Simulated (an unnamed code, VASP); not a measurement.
## One calculation of AgI, two programs

```
Ag I
1.0
     0.00000    3.02373    3.02373
     3.02373    0.00000    3.02373
     3.02373    3.02373    0.00000
Ag I
1 1
Direct
  0.50000 0.50000 0.50000
  0.00000 0.00000 0.00000
```

Alike in both runs: task single point; functional PBE; k mesh 6 × 6 × 6; occupations gaussian, width 0.1 eV; no spin polarisation.

|  | VASP | unnamed code |
| --- | --- | --- |
| version | VASP 6.6.1 | unnamed code |
| potentials or method | VASP PAW PBE potentials, release 64 (Ag, I) | scalar-relativistic, plane waves, PAW |
| plane-wave cutoff (eV) | 520 | 420 |
| valence electrons in the cell | 18 | 36 |

```tsv
	VASP	unnamed code	unnamed code less VASP
gap on the k mesh at the Fermi level (eV)	0.58	0.58	-0.002
least direct gap on the mesh (eV)	2.48	2.48	+0.002
pressure (GPa)	2.2	2.2	+0.05
```

With one functional, cell and mesh, what is left measures potentials, basis and numerics. The two sets of potentials don't hold the same shells in valence.

Caveats: spin-orbit coupling is left out, which moves the levels of the heavy elements. A k mesh can miss the band edges.

Cost of the runs:

|  | VASP | unnamed code |
| --- | --- | --- |
| wall time | not given | 2.8 s |
| run on | 1 core | 1 thread |
| processor | Intel Xeon Platinum 8488C (Sapphire Rapids) | not recorded |
| launch command | `mpirun -np 1 vasp_std > vasp.out` | `dft run input.yaml --threads 1 --pin off --max-ram 1331MiB --backend cpu --events-out ev --progress --plain --runs-dir out` |

Each time is that of a single run on a host shared with other jobs, which can slow it. A run may also have computed things that aren't shown. The unnamed code was a development build.
